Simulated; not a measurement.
**TiRu: optics and the fine band structure**

Aim: levels on a fine mesh, and what follows from them: optical spectra of independent particles, band edges or the Fermi surface. Runs: cell and atoms relaxed (PAW); reference run (PAW and LAPW).

Method: DFT PBEsol, frozen-core PAW and all-electron LAPW, scalar-relativistic unless said.

**1. The structure to begin with**

It takes space group Pm-3m (No. 221, cubic). Conventional cell: a = 3.067 Å, b = 3.067 Å, c = 3.067 Å, α = 90.00°, β = 90.00°, γ = 90.00°. Ti (site symmetry m-3m) has 8 Ru at 2.66 Å as nearest neighbours. Around Ru (site symmetry m-3m) lie 8 Ti at 2.66 Å.

Structure file:

```cif
data_structure
_symmetry_space_group_name_H-M 'P 1'
_symmetry_Int_Tables_number 1
_cell_length_a 3.0670
_cell_length_b 3.0670
_cell_length_c 3.0670
_cell_angle_alpha 90.000
_cell_angle_beta 90.000
_cell_angle_gamma 90.000
_cell_volume 28.85
loop_
_atom_site_label
_atom_site_type_symbol
_atom_site_fract_x
_atom_site_fract_y
_atom_site_fract_z
_atom_site_occupancy
Ti1 Ti 0.50000 0.50000 0.50000 1
Ru1 Ru 0.00000 0.00000 0.00000 1
```

Cartesian axes are those of the input's lattice vectors. The structure goes back to a database entry.

**2. Cell and atoms relaxed, PAW**

The input, input.yaml:

```yaml
crystal:
  lattice:
    - [3.067, 0.0, 0.0]
    - [0.0, 3.067, 0.0]
    - [0.0, 0.0, 3.067]
  atoms:
    - { symbol: Ti, position: [0.5, 0.5, 0.5] }
    - { symbol: Ru, position: [0.0, 0.0, 0.0] }
kpoints:
  mp_grid: { grid: [14, 14, 14] }
scf:
  occupations: { method: fermi_dirac, width: 0.08 }
hamiltonian:
  xc: pbesol
  pseudopotentials: { kind: paw }
relax:
  f_tol: 0.002
  max_steps: 80
  cell: {}
output:
  forces: true
  stress: true
```

On the command line:

```bash
$ dft run input.yaml --threads 1 --pin off --max-ram 3072MiB --backend cpu --events-out ev --progress --plain --runs-dir out
```

What it wrote:

```text
Engine: dft
Pseudopotentials: kind: paw
Pseudopotential: Ti, paw, valence charge 12, recommended cutoff 420 eV (normal), Ti.paw
Pseudopotential: Ru, paw, valence charge 16, recommended cutoff 420 eV (normal), Ru.paw
Functional definition: PBEsol
  exchange = pbesol_x
  correlation = pbesol_c
Crystal: 2 atoms, lattice volume = 28.850 Å³
Basis set: ecut = 420 eV, 587 PW (Γ), exchange–correlation on 48×48×48 points (8 copies of the dense FFT grid, shifted against one another)
Bands: 18, of which v1, the nominal top of the filled ones, is band 14 counted from 1 (13 counted from 0)
Symmetry: 48 space group operations
Space group: Pm-3m (ITA 221), of the structure as read, at distance tolerance 3.1e-5 Å
k-points: 120 of 2744
Non-local potential: Ti, projectors of the file, l = 0: 3, l = 1: 2, l = 2: 3, l = 3: 1
Non-local potential: Ru, projectors of the file, l = 0: 3, l = 1: 2, l = 2: 2, l = 3: 1
PAW form: soft (Blöchl's): semilocal exchange-correlation on the pseudo side does not see the compensation charge
PAW frozen core: Ti, regenerated for the run's functional, and the local potential with it (the file was generated under x = pbe(κ = 0.804, μ = 0.2195149727645171), c = pbe(β = 0.06672455060314922))
PAW frozen core: Ru, regenerated for the run's functional, and the local potential with it (the file was generated under x = pbe(κ = 0.804, μ = 0.2195149727645171), c = pbe(β = 0.06672455060314922))
PAW one-centre angular grid: Ti, 590 points (default); XC on 64 Gauss nodes
PAW one-centre angular grid: Ru, 590 points (default); XC on 64 Gauss nodes
Initial density: superposition of atomic densities (neutral atoms: chi_scale 0, normalization atom), corrected by the library's trained network
Initial wavefunctions: pseudopotential atomic-orbital guess
Functional: x = pbesol(κ = 0.804, μ = 0.12345679012345678), c = pbesol(β = 0.046)
SCF iter   1: F=—  HF=-8291.914651 eV  |F-HF|=—  |Δ(HF+E_count)|=         —  Δρ=9.30e-3  dr2=3.20e-2  ethr=1.77e-3  ⟨swp⟩=4.8  Hψ=8781  notcnv=0
preconditioner: auto → none  [metal: Δε(μ)=0.059 eV  Ē_g=4.456 eV  σ=0.080 eV  W_gap=0.18  n_scr=6 (ndim 8)  ℏωp=23.9 eV  f_vac=0.000  D(μ)=0.50/eV (n_scr^D=0)  sad-step TF]
SCF iter   2: F=—  HF=-8291.910601 eV  |F-HF|=—  |Δ(HF+E_count)|=   4.05e-3  Δρ=5.18e-3  dr2=1.23e-2  ethr=1.14e-4  ⟨swp⟩=2.0  Hψ=3981  notcnv=0
SCF iter   3: F=—  HF=-8291.909047 eV  |F-HF|=—  |Δ(HF+E_count)|=   1.55e-3  Δρ=8.75e-4  dr2=3.73e-4  ethr=4.41e-5  ⟨swp⟩=2.0  Hψ=2443  notcnv=0
SCF iter   4: F=—  HF=-8291.909024 eV  |F-HF|=—  |Δ(HF+E_count)|=   2.28e-5  Δρ=1.10e-4  dr2=2.54e-6  ethr=1.33e-6  ⟨swp⟩=2.0  Hψ=3142  notcnv=0
SCF iter   5: F=—  HF=-8291.909038 eV  |F-HF|=—  |Δ(HF+E_count)|=   1.32e-5  Δρ=8.74e-6  dr2=2.46e-8  ethr=9.07e-9  ⟨swp⟩=2.0  Hψ=3825  notcnv=0
SCF iter   6: F=-8291.909038 eV  HF=-8291.909038 eV  |F-HF|=7.64e-11  |Δ(HF+E_count)|=   1.51e-9  Δρ=5.32e-7  dr2=9.04e-11  ethr=8.78e-11  ⟨swp⟩=2.0  Hψ=6766  notcnv=0
SCF 1 converged in 6 iterations: F = -8291.909038 eV  dr2 = 9.04e-11
relax step   1: F+E_penalty+E_count = -8291.90903751 eV  Δ(F+E_penalty+E_count) = +0.000e0 eV  max|allowed force component| = 2.367e-30 eV/Å  Δτ_max = 0.0000 Å  P = -4.622 GPa  Ω = 28.850 Å³  (6 SCF iters, dr2 threshold 1.00e-7 eV, accepted)
Crystal: 2 atoms, lattice volume = 27.770 Å³
Basis set: ecut = 420 eV, 515 PW (Γ), exchange–correlation on 48×48×48 points (8 copies of the dense FFT grid, shifted against one another)
Initial density: handed on by an earlier stage of this run
Initial wavefunctions: those handed on with the density
iter 1 solved again at ethr=2.56e-4 eV; its pass at ethr=3.10e-3 eV (dr2=7.16e-2 eV) is discarded
SCF iter   1: F=—  HF=-8291.918171 eV  |F-HF|=—  |Δ(HF+E_count)|=         —  Δρ=1.19e-2  dr2=6.74e-2  ethr=2.56e-4  ⟨swp⟩=1.0  Hψ=12070  notcnv=0
preconditioner: auto → none  [metal: Δε(μ)=0.042 eV  Ē_g=4.603 eV  σ=0.080 eV  W_gap=0.13  n_scr=6 (ndim 8)  ℏωp=24.4 eV  f_vac=0.000  D(μ)=0.52/eV (n_scr^D=0)]
SCF iter   2: F=—  HF=-8291.912358 eV  |F-HF|=—  |Δ(HF+E_count)|=   5.81e-3  Δρ=4.16e-3  dr2=7.75e-3  ethr=2.41e-4  ⟨swp⟩=1.4  Hψ=2210  notcnv=0
SCF iter   3: F=—  HF=-8291.911570 eV  |F-HF|=—  |Δ(HF+E_count)|=   7.88e-4  Δρ=9.86e-4  dr2=4.43e-4  ethr=2.77e-5  ⟨swp⟩=2.0  Hψ=2356  notcnv=0
SCF iter   4: F=—  HF=-8291.911522 eV  |F-HF|=—  |Δ(HF+E_count)|=   4.79e-5  Δρ=1.43e-4  dr2=2.44e-6  ethr=1.58e-6  ⟨swp⟩=2.4  Hψ=3142  notcnv=0
SCF iter   5: F=—  HF=-8291.911535 eV  |F-HF|=—  |Δ(HF+E_count)|=   1.26e-5  Δρ=1.69e-5  dr2=3.63e-8  ethr=8.71e-9  ⟨swp⟩=2.3  Hψ=3752  notcnv=0
SCF iter   6: F=-8291.911535 eV  HF=-8291.911535 eV  |F-HF|=2.22e-9  |Δ(HF+E_count)|=   9.03e-9  Δρ=3.78e-6  dr2=3.17e-9  ethr=1.30e-10  ⟨swp⟩=1.9  Hψ=6887  notcnv=0
SCF 2 converged in 6 iterations: F = -8291.911535 eV  dr2 = 3.17e-9
relax step   2: F+E_penalty+E_count = -8291.91153473 eV  Δ(F+E_penalty+E_count) = -2.497e-3 eV  max|allowed force component| = 3.221e-30 eV/Å  Δτ_max = 0.0000 Å  P = +4.246 GPa  Ω = 27.770 Å³  energy of the carried Pulay correction = +2.292e-4 eV  (6 SCF iters, dr2 threshold 2.00e-7 eV, accepted)
Crystal: 2 atoms, lattice volume = 28.277 Å³
iter 1 solved again at ethr=5.57e-5 eV; its pass at ethr=3.10e-3 eV (dr2=1.56e-2 eV) is discarded
SCF iter   1: F=—  HF=-8291.919380 eV  |F-HF|=—  |Δ(HF+E_count)|=         —  Δρ=5.74e-3  dr2=1.60e-2  ethr=5.57e-5  ⟨swp⟩=1.0  Hψ=12202  notcnv=0
preconditioner: auto → none  [metal: Δε(μ)=0.042 eV  Ē_g=4.566 eV  σ=0.080 eV  W_gap=0.13  n_scr=6 (ndim 8)  ℏωp=24.2 eV  f_vac=0.000  D(μ)=0.48/eV (n_scr^D=0)]
SCF iter   2: F=—  HF=-8291.917991 eV  |F-HF|=—  |Δ(HF+E_count)|=   1.39e-3  Δρ=1.94e-3  dr2=1.74e-3  ethr=5.57e-5  ⟨swp⟩=1.4  Hψ=2213  notcnv=0
SCF iter   3: F=—  HF=-8291.917811 eV  |F-HF|=—  |Δ(HF+E_count)|=   1.80e-4  Δρ=4.58e-4  dr2=9.63e-5  ethr=6.20e-6  ⟨swp⟩=2.0  Hψ=2362  notcnv=0
SCF iter   4: F=—  HF=-8291.917812 eV  |F-HF|=—  |Δ(HF+E_count)|=   1.57e-6  Δρ=6.96e-5  dr2=4.91e-7  ethr=3.44e-7  ⟨swp⟩=2.2  Hψ=3465  notcnv=0
iter 5 did not close the SCF: its close was put off for the readings that it lacked (scf_convergence_deferred on its scf_iter line)
SCF iter   5: F=-8291.917813 eV  HF=-8291.917813 eV  |F-HF|=4.53e-9  |Δ(HF+E_count)|=   5.07e-8  Δρ=6.29e-6  dr2=6.95e-9  ethr=1.75e-9  ⟨swp⟩=2.3  Hψ=3736  notcnv=0
SCF iter   6: F=-8291.917813 eV  HF=-8291.917813 eV  |F-HF|=9.20e-10  |Δ(HF+E_count)|=  7.28e-12  Δρ=1.61e-6  dr2=1.02e-9  ethr=2.48e-11  ⟨swp⟩=1.2  Hψ=6412  notcnv=0
SCF 3 converged in 6 iterations: F = -8291.917813 eV  dr2 = 1.02e-9
relax step   3: F+E_penalty+E_count = -8291.91781251 eV  Δ(F+E_penalty+E_count) = -6.278e-3 eV  max|allowed force component| = 3.287e-30 eV/Å  Δτ_max = 0.0000 Å  P = -0.139 GPa  Ω = 28.277 Å³  energy of the carried Pulay correction = +1.205e-4 eV  (6 SCF iters, dr2 threshold 2.00e-7 eV, accepted)
Crystal: 2 atoms, lattice volume = 28.260 Å³
iter 1 solved again at ethr=6.27e-8 eV; its pass at ethr=3.10e-3 eV (dr2=1.76e-5 eV) is discarded
SCF iter   1: F=—  HF=-8291.917814 eV  |F-HF|=—  |Δ(HF+E_count)|=         —  Δρ=1.88e-4  dr2=1.72e-5  ethr=6.27e-8  ⟨swp⟩=2.0  Hψ=10002  notcnv=0
preconditioner: auto → none  [metal: Δε(μ)=0.042 eV  Ē_g=4.549 eV  σ=0.080 eV  W_gap=0.13  n_scr=6 (ndim 8)  ℏωp=24.2 eV  f_vac=0.000  D(μ)=0.49/eV (n_scr^D=0)]
SCF iter   2: F=—  HF=-8291.917824 eV  |F-HF|=—  |Δ(HF+E_count)|=   9.78e-6  Δρ=6.39e-5  dr2=1.90e-6  ethr=6.13e-8  ⟨swp⟩=1.4  Hψ=2208  notcnv=0
SCF iter   3: F=—  HF=-8291.917823 eV  |F-HF|=—  |Δ(HF+E_count)|=   1.89e-7  Δρ=1.43e-5  dr2=9.41e-8  ethr=6.79e-9  ⟨swp⟩=1.9  Hψ=2339  notcnv=0
iter 4 did not close the SCF: its close was put off for the readings that it lacked (scf_convergence_deferred on its scf_iter line)
SCF iter   4: F=-8291.917823 eV  HF=-8291.917823 eV  |F-HF|=2.00e-11  |Δ(HF+E_count)|=   8.62e-9  Δρ=2.24e-6  dr2=5.37e-10  ethr=3.36e-10  ⟨swp⟩=2.0  Hψ=2468  notcnv=0
iter 5 did not close the SCF: its close was put off for the readings that it lacked (scf_convergence_deferred on its scf_iter line)
SCF iter   5: F=-8291.917823 eV  HF=-8291.917823 eV  |F-HF|=7.28e-12  |Δ(HF+E_count)|=  3.64e-11  Δρ=2.45e-7  dr2=8.57e-12  ethr=1.92e-12  ⟨swp⟩=2.2  Hψ=3670  notcnv=0
SCF iter   6: F=-8291.917823 eV  HF=-8291.917823 eV  |F-HF|=1.82e-12  |Δ(HF+E_count)|=  1.82e-12  Δρ=8.14e-8  dr2=2.24e-12  ethr=1.00e-12  ⟨swp⟩=1.0  Hψ=4800  notcnv=0
SCF 4 converged in 6 iterations: F = -8291.917823 eV  dr2 = 2.24e-12
relax step   4: F+E_penalty+E_count = -8291.91782331 eV  Δ(F+E_penalty+E_count) = -1.079e-5 eV  max|allowed force component| = 8.349e-30 eV/Å  Δτ_max = 0.0000 Å  P = -0.001 GPa  Ω = 28.260 Å³  energy of the carried Pulay correction = +1.241e-4 eV  (6 SCF iters, dr2 threshold 4.80e-8 eV, accepted)
Initial wavefunctions: pseudopotential atomic-orbital guess (no wavefunctions were taken with the density)
iter 1 solved again at ethr=4.30e-9 eV; its pass at ethr=3.10e-3 eV (dr2=1.20e-6 eV) is discarded
SCF iter   1: F=—  HF=-8291.917680 eV  |F-HF|=—  |Δ(HF+E_count)|=         —  Δρ=3.72e-5  dr2=6.22e-8  ethr=4.30e-9  ⟨swp⟩=3.0  Hψ=15628  notcnv=0
preconditioner: auto → none  [metal: Δε(μ)=0.042 eV  Ē_g=4.550 eV  σ=0.080 eV  W_gap=0.13  n_scr=6 (ndim 8)  ℏωp=24.2 eV  f_vac=0.000  D(μ)=0.49/eV (n_scr^D=0)]
SCF iter   2: F=—  HF=-8291.917692 eV  |F-HF|=—  |Δ(HF+E_count)|=   1.12e-5  Δρ=1.72e-5  dr2=1.25e-8  ethr=2.22e-10  ⟨swp⟩=2.9  Hψ=3726  notcnv=0
SCF iter   3: F=—  HF=-8291.917692 eV  |F-HF|=—  |Δ(HF+E_count)|=   3.68e-9  Δρ=3.14e-6  dr2=1.04e-9  ethr=4.45e-11  ⟨swp⟩=2.2  Hψ=3300  notcnv=0
iter 4 did not close the SCF: its close was put off for the readings that it lacked (scf_convergence_deferred on its scf_iter line)
SCF iter   4: F=-8291.917692 eV  HF=-8291.917692 eV  |F-HF|=7.28e-12  |Δ(HF+E_count)|=  2.00e-11  Δρ=5.41e-7  dr2=1.86e-11  ethr=3.72e-12  ⟨swp⟩=2.3  Hψ=3866  notcnv=0
iter 5 did not close the SCF: its close was put off for the readings that it lacked (scf_convergence_deferred on its scf_iter line)
SCF iter   5: F=-8291.917692 eV  HF=-8291.917692 eV  |F-HF|=0.00e0  |Δ(HF+E_count)|=  1.09e-11  Δρ=9.26e-8  dr2=1.59e-12  ethr=1.00e-12  ⟨swp⟩=1.0  Hψ=2160  notcnv=0
iter 6 did not close the SCF: its close was put off for the readings that it lacked (scf_convergence_deferred on its scf_iter line)
SCF iter   6: F=-8291.917692 eV  HF=-8291.917692 eV  |F-HF|=0.00e0  |Δ(HF+E_count)|=  1.82e-12  Δρ=4.57e-9  dr2=1.90e-15  ethr=1.00e-12  ⟨swp⟩=1.0  Hψ=2160  notcnv=0
iter 7 did not close the SCF: its close was put off for the readings that it lacked (scf_convergence_deferred on its scf_iter line)
SCF iter   7: F=-8291.917692 eV  HF=-8291.917692 eV  |F-HF|=1.82e-12  |Δ(HF+E_count)|=  1.82e-12  Δρ=9.26e-10  dr2=8.64e-17  ethr=1.00e-12  ⟨swp⟩=1.0  Hψ=2160  notcnv=0
SCF iter   8: F=-8291.917692 eV  HF=-8291.917692 eV  |F-HF|=1.82e-12  |Δ(HF+E_count)|=  1.82e-12  Δρ=2.85e-10  dr2=2.16e-17  ethr=1.00e-12  ⟨swp⟩=2.0  Hψ=6168  notcnv=0
SCF 5 converged in 8 iterations: F = -8291.917692 eV  dr2 = 2.16e-17
relax step   5: F+E_penalty+E_count = -8291.91769170 eV  Δ(F+E_penalty+E_count) = +1.316e-4 eV  max|allowed force component| = 2.564e-30 eV/Å  Δτ_max = 0.0000 Å  P = +0.005 GPa  Ω = 28.260 Å³  stress off target by 5.44e-3 GPa  SCF on the basis re-selected at this cell (its energy is not comparable with the rows above)  (8 SCF iters)
basis re-selected at this cell: Δ(F+E_penalty+E_count) = +1.316e-4 eV, ΔP = +0.006 GPa vs the last step (what re-selecting the basis moved, of the pressure what is left beyond the Pulay correction that the steps carried, after the strain that the cell walked since its last selection, with what the two solves' SCF thresholds leave and, on support functions, any second-order correction that the steps lacked; it is no measure of the basis error at this ecutwfc). This SCF's stress stands 5.44e-3 GPa from its target on what of the cell is left free (relax.cell.stress_tol is 5.00e-2 GPa) and its largest allowed force component is 2.56e-30 eV/Å (relax.f_tol is 2.00e-3 eV/Å): within both
SCF converged after 8 iterations
Free energy (F): -8291.917692 eV
Harris-Foulkes:  -8291.917692 eV  (|F-HF|=1.82e-12)
Internal energy: -8291.907077 eV  (E = F + TS)
E sigma→0 (E₀):  -8291.912384 eV
Entropy (-TS):   -0.010615 eV (-5.307 meV/atom)
Fermi energy:    19.646325 eV
--- Per-component energies (eV) ---
  E_band       = -199.373717
  E_kinetic    = 790.075858
  E_local      = -2042.743376  (includes V_loc(G=0)·N_el)
  E_nonlocal   = 352.693052
  E_hartree    = 727.940224
  E_xc         = -288.037830
  E_vxc        = -362.658478  (∫ρ·V_xc dr)
  E_paw        = -4421.695907  (= ΣΔE_a)
  E_vpaw       = -392.621155  (= ΣTr[D̂ρ^β])
  E_aug_tail   = -0.000065  (compensation charges beyond the density's cutoff)
  E_ewald      = -3410.531712
  E_core_change = 0.392680  (= ΣΔE_core)
  E_smearing   = -0.010615  (= −TS)
  E_closure    = 0.000000  (closes the sum)
  Σ components = -8291.917692   (vs F -8291.917692, Δ=0.00e0)
--- Forces (eV/Å), atoms counted from 1 ---
  atom   1  Ti     0.00000000     0.00000000    -0.00000000
  atom   2  Ru    -0.00000000     0.00000000    -0.00000000
  max |Σ_I F_I| component: 5.39e-30 eV/Å
--- Stress (GPa, compression-positive) ---
        0.005441      -0.000000      -0.000000
       -0.000000       0.005441      -0.000000
       -0.000000      -0.000000       0.005441
  P = ⅓ Tr σ = 0.0054 GPa (0.054 kbar)
--- Relaxed structure (4 steps of the walk, 4 accepted, 1 SCFs on fresh bases) ---
  F+E_penalty+E_count = -8291.91769170 eV   max|allowed force component| = 2.564e-30 eV/Å   (the final SCF, on the basis selected at the relaxed cell)
  cell:  # Å, volume = 28.2601 Å³
    - [3.0459630420991877, -1.8456828633711009e-34, 0.0]
    - [-3.1296361596292583e-34, 3.0459630420991877, 0.0]
    - [2.5679065925163143e-34, 0.0, 3.0459630420991877]
  atoms:
    - { symbol: Ti, position: [0.5, 0.5, 0.5] }
    - { symbol: Ru, position: [9.811755911646113e-37, 3.270585303888482e-37, 6.541170607770271e-37] }
```

It took 15 s on 1 thread of Arm Neoverse V2, shared host; peak memory 0.35 GiB.

Relaxation path:

```tsv
step	energy from step 1 (eV/cell)	largest force component (eV/Å)	pressure (GPa)	volume (Å³)
1	0.0000	0.0000	-4.62	28.85
2	-0.0025	0.0000	4.25	27.77
3	-0.0088	0.0000	-0.14	28.28
4	-0.0088	0.0000	0.00	28.26
5	-0.0087	0.0000	0.01	28.26
```

Step 1 is the start. Step 5 repeats the geometry before on a plane-wave basis chosen anew for that cell, so the energy can jump there without any move; the table keeps such jumps.

| input's cell | before | after | change |
| --- | --- | --- | --- |
| a (Å) | 3.067 | 3.046 | -0.7 % |
| b (Å) | 3.067 | 3.046 | -0.7 % |
| c (Å) | 3.067 | 3.046 | -0.7 % |
| volume (Å³/atom) | 14.42 | 14.13 | -2.0 % |

[end of part 1 of 2]
